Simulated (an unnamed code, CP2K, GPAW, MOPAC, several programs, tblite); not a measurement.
# What cheap methods get right for InCl

InCl is computed with 9 methods, from the cheapest up to r2SCAN.

Computed with MOPAC, tblite, CP2K, GPAW, the unnamed code (versions at each run) (no spin polarisation, static lattice; gaps from single points on the cell relaxed beforehand with r²SCAN+rVV10, unless a step's input says otherwise).

## Step 1: Starting point

Symmetry: Cmcm, No. 63, orthorhombic system. Conventional cell: a = 4.196 Å, b = 12.124 Å, c = 4.428 Å, α = 90.00°, β = 90.00°, γ = 90.00°. In (site symmetry m2m) is surrounded by 5 Cl at 2.81 to 3.12 Å. Cl (site symmetry m2m) has 5 In at 2.81 to 3.12 Å as nearest neighbours.

Structure file:

```cif
data_structure
_symmetry_space_group_name_H-M 'P 1'
_symmetry_Int_Tables_number 1
_cell_length_a 6.4149
_cell_length_b 6.4149
_cell_length_c 4.4283
_cell_angle_alpha 90.000
_cell_angle_beta 90.000
_cell_angle_gamma 141.824
_cell_volume 112.63
loop_
_atom_site_label
_atom_site_type_symbol
_atom_site_fract_x
_atom_site_fract_y
_atom_site_fract_z
_atom_site_occupancy
In1 In 0.39243 0.60757 0.25789 1
In2 In 0.60757 0.39243 0.75789 1
Cl1 Cl 0.16042 0.83958 0.25811 1
Cl2 Cl 0.83958 0.16042 0.75811 1
```

The structure type (database structure) is imposed and need not be the compound's stable one.

**Question.** The methods are PM7, GFN2-xTB (tblite), PBE/DZVP, PBE/single-zeta, PBE/SZV, coarse PBE, GLLB-SC, PBE, r2SCAN. What gap does r2SCAN give on this cell, and which other methods (full PBE left aside) come nearest to r2SCAN and farthest in gap?

```
                                      quantity                                  value
                                        r2SCAN                            gap 1.20 eV
gap: nearest and farthest of the other methods  coarse PBE (-0.15 eV), PM7 (+6.84 eV)
```

What this shows: Among the 7 methods compared for the gap (full PBE left aside), coarse PBE is nearest to r2SCAN and PM7 farthest. A minimal basis or a coarse cutoff and mesh shifts results by its own error, so closeness to r2SCAN can be chance. Cluster runs see only the k-points that fold onto the zone centre, so their gaps can miss the band edges. GLLB-SC is compared with its derivative discontinuity added. No r2SCAN modulus is at hand, so moduli aren't ranked. CPU times: 1.8 s (coarse PBE), r2SCAN (38 s). r2SCAN is a yardstick, not the truth: it usually gives gaps below the measured ones. Spin-orbit coupling is left out throughout.

Hardware for the timed runs behind this: 1 to 2 threads of Arm Neoverse V1. The hosts were shared with other jobs. The unnamed code was a development build.
